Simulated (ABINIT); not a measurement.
# SnS2 (P6_3mc) in ABINIT: band structure with r2SCAN

Aim: the band structure of SnS2 with r2SCAN.

Program: ABINIT 10.8.3 (patched build). These are calculated values, not measurements. Logs are shortened: lines on timing, memory, paths and dates and some standing lists are left out, and cuts for length are marked. The log counts tension as positive stress, the text compression.

### 1 The structure

Symmetry: P6_3mc, No. 186, hexagonal system. The conventional cell has a = 3.676 Å, b = 3.676 Å, c = 12.339 Å, α = 90.00°, β = 90.00°, γ = 120.00°. Around Sn (site symmetry 3m) lie 6 S at 2.58 Å. Around S (site symmetry 3m) lie 3 Sn at 2.58 Å. Around S (site symmetry 3m) lie 3 Sn at 2.58 Å.

Measurements of this composition are mostly on another form, of space group No. 164.

### 2 Band structure, r2SCAN

Contents of run.abi:

```
ndtset 2

pp_dirpath "./"
pseudos "Sn.GGA_PBE-JTH.xml, S.GGA_PBE-JTH.xml"

acell 3*1.0 Angstrom
rprim
     3.6758468805     0.0000000000     0.0000000000
    -1.8379234402     3.1833767789     0.0000000000
     0.0000000000     0.0000000000    12.3389486200
ntypat 2
znucl 50 16
natom 6
typat 1 1 2 2 2 2
xcart
     3.4731719405     2.0052367543     2.9148889992
    -0.0000000003     4.0104735093    14.5735057781
     0.0000000000     0.0000000000    11.8122262832
     0.0000000000     0.0000000000     0.1536095044
    -0.0000000003     4.0104735093     5.6755107149
     3.4731719405     2.0052367543    17.3341274937

ecut 707.496042 eV
pawecutdg 48.0

ixc -497498
usekden 1
pawxcdev 0

occopt 3
tsmear 0.00183747

nstep 100

iomode 3
prtwf 0
prteig 0
prtebands 0
prtden1 1
prtkden1 1

kptopt1 1
ngkpt1 5 5 2
nshiftk1 1
shiftk1 0.0 0.0 0.0
nband1 32
tolvrs1 1.0e-7

iscf2 -2
getden2 1
getkden2 1
nband2 38
nbdbuf2 4
tolwfr2 1.0e-11
kptopt2 -7
ndivsm2 5
prteig2 1
prtvol2 -3
kptbounds2
     0.0000000000     0.0000000000     0.0000000000
     0.5000000000     0.0000000000     0.0000000000
     0.3333333333     0.3333333333     0.0000000000
     0.0000000000     0.0000000000     0.0000000000
     0.0000000000     0.0000000000     0.5000000000
     0.5000000000     0.0000000000     0.5000000000
     0.3333333333     0.3333333333     0.5000000000
     0.0000000000     0.0000000000     0.5000000000
```

Potentials or basis: JTH PAW PBE v2.0.

Command:

```console
> abinit run.abi > log 2>&1
```

run.abo:

```text
.Version 10.8.3 of ABINIT
 DATASET    1 : space group P6_3 m c (#186); Bravais hP (primitive hexag.)
================================================================================
 Values of the parameters that define the memory need for DATASET  1.
     intxc =       0    ionmov =       0      iscf =      17    lmnmax =      18
     lnmax =       6     mgfft =     108  mpssoang =       3    mqgrid =    7273
     natom =       6  nloc_mem =       2    nspden =       1   nspinor =       1
    nsppol =       1      nsym =      12    n1xccc =       1    ntypat =       2
    occopt =       3   xclevel =       2
       mpw =        6196          nfft =      110592          nkpt =          10
 PAW method is used; the additional fine FFT grid is defined by:
   mgfftf=       150    nfftf =    303750
================================================================================
================================================================================

 DATASET    2 : space group P6_3 m c (#186); Bravais hP (primitive hexag.)
================================================================================
 Values of the parameters that define the memory need for DATASET  2.
     intxc =       0    ionmov =       0      iscf =      -2    lmnmax =      18
     lnmax =       6     mgfft =     108  mpssoang =       3    mqgrid =    7273
     natom =       6  nloc_mem =       2    nspden =       1   nspinor =       1
    nsppol =       1      nsym =      12    n1xccc =       1    ntypat =       2
    occopt =       3   xclevel =       2
       mpw =        6216          nfft =      110592          nkpt =         110
 PAW method is used; the additional fine FFT grid is defined by:
   mgfftf=       150    nfftf =    303750
================================================================================
================================================================================

--------------------------------------------------------------------------------
------------- Echo of variables that govern the present computation ------------
--------------------------------------------------------------------------------
 -outvars: echo values of preprocessed input variables --------
            acell      1.8897261259E+00  1.8897261259E+00  1.8897261259E+00 Bohr
              amu      1.18710000E+02  3.20660000E+01
             ecut      2.60000000E+01 Hartree
           getden1          0
           getden2          1
          getkden1          0
          getkden2          1
             iscf1         17
             iscf2         -2
              ixc     -497498
           jdtset        1    2
           kptopt1          1
           kptopt2         -7
         kptrlatt        5    0    0      0    5    0      0    0    2
          kptrlen1     3.47317194E+01
          kptrlen2     3.00000000E+01
            natom           6
            nband1         32
            nband2         38
           nbdbuf1          0
           nbdbuf2          4
           ndtset           2
           ndivsm1          0
           ndivsm2          5
            ngfft          32      32     108
          ngfftdg          45      45     150
             nkpt1         10
             nkpt2        110
            nstep         100
             nsym          12
           ntypat           2
           occopt           3
        pawecutdg      4.80000000E+01 Hartree
         pawxcdev           0
        prtebands           0
           prteig1          0
           prteig2          1
          prtkden           1
           prtvol1          0
           prtvol2         -3
            prtwf           0
            rprim      3.6758468805E+00  0.0000000000E+00  0.0000000000E+00
                      -1.8379234402E+00  3.1833767789E+00  0.0000000000E+00
                       0.0000000000E+00  0.0000000000E+00  1.2338948620E+01
           shiftk1     0.00000000E+00  0.00000000E+00  0.00000000E+00
           shiftk2     5.00000000E-01  5.00000000E-01  5.00000000E-01
          spgroup         186
[... 1743 lines left out ...]
 Total kinetic energy density [Ha/Bohr^3]
)     Maximum=    8.6222E-01  at reduced coord.    0.2222    0.6000    0.6200
)     Minimum=    4.9095E-04  at reduced coord.    0.6667    0.3333    0.3800
   Integrated=    4.1247E+01
--------------------------------------------------------------------------------

--- !ResultsGS
iteration_state: {dtset: 2, }
comment   : Summary of ground state results
lattice_vectors:
- [  6.9463439,   0.0000000,   0.0000000, ]
- [ -3.4731719,   6.0157103,   0.0000000, ]
- [  0.0000000,   0.0000000,  23.3172336, ]
lattice_lengths: [   6.94634,    6.94634,   23.31723, ]
lattice_angles: [ 90.000,  90.000, 120.000, ] # degrees, (23, 13, 12)
lattice_volume:   9.7436172E+02
convergence: {deltae:  0.000E+00, res2:  0.000E+00, residm:  9.997E-12, diffor:  0.000E+00, }
etotal    :  -1.32538160E+02
entropy   :   0.00000000E+00
fermie    :   1.60927690E-01
cartesian_stress_tensor: null
pressure_GPa: null
xred      :
- [  6.6667E-01,   3.3333E-01,   1.2501E-01, Sn]
- [  3.3333E-01,   6.6667E-01,   6.2501E-01, Sn]
- [ -3.3959E-10,  -3.4040E-10,   5.0659E-01,  S]
- [ -3.3959E-10,  -3.4040E-10,   6.5878E-03,  S]
- [  3.3333E-01,   6.6667E-01,   2.4340E-01,  S]
- [  6.6667E-01,   3.3333E-01,   7.4340E-01,  S]
cartesian_forces: null
force_length_stats: {min: null, max: null, mean: null, }
...

 Integrated electronic density in atomic spheres:
 ------------------------------------------------
 Atom  Sphere_radius  Integrated_density
    1        2.51086         11.85158722
    2        2.51086         11.85158722
    3        1.90380          3.56053017
    4        1.90380          3.56053017
    5        1.90380          3.55587704
    6        1.90380          3.55587704

================================================================================

 ----iterations are completed or convergence reached----

 Mean square residual over all n,k,spin=   59.490E-13; max=  99.968E-13
 reduced coordinates (array xred) for    6 atoms
       0.666666666327      0.333333332993      0.125010069578
       0.333333332994      0.666666666326      0.625010069578
      -0.000000000340     -0.000000000340      0.506587809658
      -0.000000000340     -0.000000000340      0.006587809658
       0.333333332994      0.666666666326      0.243404119496
       0.666666666327      0.333333332993      0.743404119496

 cartesian coordinates (angstrom) at end:
    1      1.83792343964403     1.06112559188305     1.54249282550182
    2     -0.00000000058930     2.12225118484971     7.71196713550183
    3     -0.00000000062264    -0.00000000108362     6.25076095488476
    4     -0.00000000062264    -0.00000000108362     0.08128664488476
    5     -0.00000000058930     2.12225118484971     3.00335092435668
    6      1.83792343964403     1.06112559188305     9.17282523435668
 length scales=  1.889726125908  1.889726125908  1.889726125908 bohr
              =  1.000000000000  1.000000000000  1.000000000000 angstroms
 Eigenvalues (hartree) for nkpt= 110  k points:
 kpt#   1, nband= 38, wtk=  1.00000, kpt=  0.0000  0.0000  0.0000 (reduced coord)
  -0.66406   -0.66406   -0.66406   -0.66406   -0.66241   -0.66241   -0.66146   -0.66146
  -0.66146   -0.66146   -0.39298   -0.38932   -0.32813   -0.32025   -0.06837   -0.04034
   0.06887    0.10198    0.10198    0.10434    0.10434    0.11691    0.11691    0.11968
   0.11968    0.12299    0.21510    0.24929    0.28040    0.28393    0.33746    0.33746
   0.34034    0.34034    0.46854    0.48420    0.48560    0.48601
 kpt#   2, nband= 38, wtk=  1.00000, kpt=  0.0263  0.0000  0.0000 (reduced coord)
  -0.66408   -0.66407   -0.66404   -0.66404   -0.66240   -0.66239   -0.66147   -0.66146
  -0.66146   -0.66145   -0.39269   -0.38904   -0.32790   -0.32003   -0.06831   -0.04055
   0.06899    0.09982    0.10087    0.10144    0.10327    0.11593    0.11737    0.11876
   0.12019    0.12301    0.21694    0.24983    0.28212    0.28566    0.33772    0.33815
   0.33955    0.34106    0.46969    0.48004    0.48394    0.48559
 kpt#   3, nband= 38, wtk=  1.00000, kpt=  0.0526  0.0000  0.0000 (reduced coord)
  -0.66413   -0.66413   -0.66400   -0.66400   -0.66236   -0.66236   -0.66150   -0.66149
  -0.66145   -0.66145   -0.39183   -0.38818   -0.32723   -0.31940   -0.06816   -0.04120
   0.06928    0.09337    0.09435    0.09794    0.10046    0.11301    0.11563    0.11837
   0.12136    0.12306    0.22191    0.25114    0.28693    0.29044    0.33749    0.33885
[... 629 lines left out ...]
   0.11949    0.11949    0.23878    0.23878    0.28857    0.28857    0.33794    0.33794
   0.34175    0.34175    0.46622    0.46636    0.48511    0.48781
 kpt# 109, nband= 38, wtk=  1.00000, kpt=  0.0152  0.0152  0.5000 (reduced coord)
  -0.66408   -0.66408   -0.66404   -0.66404   -0.66240   -0.66240   -0.66147   -0.66147
  -0.66146   -0.66146   -0.39095   -0.39095   -0.32393   -0.32393   -0.05598   -0.05598
   0.09360    0.09360    0.10184    0.10184    0.10220    0.10220    0.11754    0.11754
   0.11883    0.11883    0.23592    0.23592    0.28380    0.28380    0.33861    0.33861
   0.33961    0.33961    0.47044    0.47099    0.48758    0.48780
 kpt# 110, nband= 38, wtk=  1.00000, kpt=  0.0000  0.0000  0.5000 (reduced coord)
  -0.66406   -0.66406   -0.66406   -0.66406   -0.66241   -0.66241   -0.66146   -0.66146
  -0.66146   -0.66146   -0.39124   -0.39124   -0.32414   -0.32414   -0.05594   -0.05594
   0.09499    0.09499    0.10306    0.10306    0.10306    0.10306    0.11840    0.11840
   0.11840    0.11840    0.23485    0.23485    0.28209    0.28209    0.33890    0.33890
   0.33890    0.33890    0.47175    0.48016    0.48763    0.48765

== END DATASET(S) ==============================================================
================================================================================

 -outvars: echo values of variables after computation  --------
            acell      1.8897261259E+00  1.8897261259E+00  1.8897261259E+00 Bohr
           etotal1    -1.3253815953E+02
            fcart1     3.0687761845E-29  3.4502670515E-29 -7.5248619539E-05
                       1.1790561130E-28 -6.0612799557E-29 -7.5248619539E-05
                       1.5666909994E-28 -8.2992910162E-29  4.5117204405E-04
                      -3.0849276381E-28 -1.7251335257E-28  4.5117204405E-04
                      -2.3096578652E-28 -3.8232688946E-29 -3.7592342451E-04
                       2.3419607724E-28  3.1984908072E-28 -3.7592342451E-04
            rprim      3.6758468805E+00  0.0000000000E+00  0.0000000000E+00
                      -1.8379234402E+00  3.1833767789E+00  0.0000000000E+00
                       0.0000000000E+00  0.0000000000E+00  1.2338948620E+01
           strten1    -7.0248875611E-06 -7.0248874842E-06 -1.2545180341E-06
                       0.0000000000E+00  0.0000000000E+00 -5.5276161861E-14
           xangst      1.8379234396E+00  1.0611255919E+00  1.5424928255E+00
                      -5.8930260875E-10  2.1222511848E+00  7.7119671355E+00
                      -6.2263589664E-10 -1.0836207040E-09  6.2507609549E+00
                      -6.2263589664E-10 -1.0836207040E-09  8.1286644885E-02
                      -5.8930260875E-10  2.1222511848E+00  3.0033509244E+00
                       1.8379234396E+00  1.0611255919E+00  9.1728252344E+00
             xred      6.6666666633E-01  3.3333333299E-01  1.2501006958E-01
                       3.3333333299E-01  6.6666666633E-01  6.2501006958E-01
                      -3.3958558188E-10 -3.4039976393E-10  5.0658780966E-01
                      -3.3958558188E-10 -3.4039976393E-10  6.5878096577E-03
                       3.3333333299E-01  6.6666666633E-01  2.4340411950E-01
                       6.6666666633E-01  3.3333333299E-01  7.4340411950E-01
 Calculation completed.
```

Run time: 23 min. Hardware: 1 thread of Intel Xeon 6975P-C (Granite Rapids), shared host; peak memory 0.63 GiB.

Results:

| Quantity | Value |
| --- | --- |
| Free energy | -3606.5471 eV |
| Pressure | 0.2 GPa |
| Largest force | 0.023 eV/Å |
| Band gap on the k mesh | 1.95 eV, indirect (least direct gap 2.11 eV) |
| Band gap along the path | 1.71 eV, indirect (least direct gap 1.94 eV) |
| Valence electrons inside the program's atomic spheres | Sn 11.85; S 3.56 |

Forces on the atoms (eV/Å):
```
Sn   0.000  0.000 -0.004
Sn   0.000  0.000 -0.004
S    0.000  0.000  0.023
S    0.000  0.000  0.023
S    0.000  0.000 -0.019
S    0.000  0.000 -0.019
```

Levels at the corners of the path, in eV from the valence-band top:
```tsv
point	band 22	band 23	band 24	band 25	band 26	band 27	band 28	band 29	band 30	band 31
Γ	-0.23	-0.23	-0.16	-0.16	-0.07	2.44	3.37	4.22	4.31	5.77
M	-2.00	-0.72	-0.43	-0.30	-0.23	1.71	2.01	5.11	5.35	6.52
K	-3.23	-1.03	-0.71	-0.71	-0.33	3.07	3.07	6.17	6.58	6.58
Γ	-0.23	-0.23	-0.16	-0.16	-0.07	2.44	3.37	4.22	4.31	5.77
A	-0.61	-0.19	-0.19	-0.19	-0.19	2.98	2.98	4.26	4.26	5.81
L	-2.08	-0.58	-0.58	-0.33	-0.33	1.92	1.92	5.19	5.19	6.65
H	-3.28	-0.68	-0.68	-0.68	-0.68	3.00	3.00	6.70	6.70	6.78
A	-0.61	-0.19	-0.19	-0.19	-0.19	2.98	2.98	4.26	4.26	5.81
```

Caveat: totals of a meta-GGA on PAW files have another zero than those of a GGA; the PAW data sets were made with another functional, which shifts forces and pressure a little; spin-orbit coupling is left out, which moves the levels of the heavy elements; the mesh misses the band edges, which the band path finds closer together.
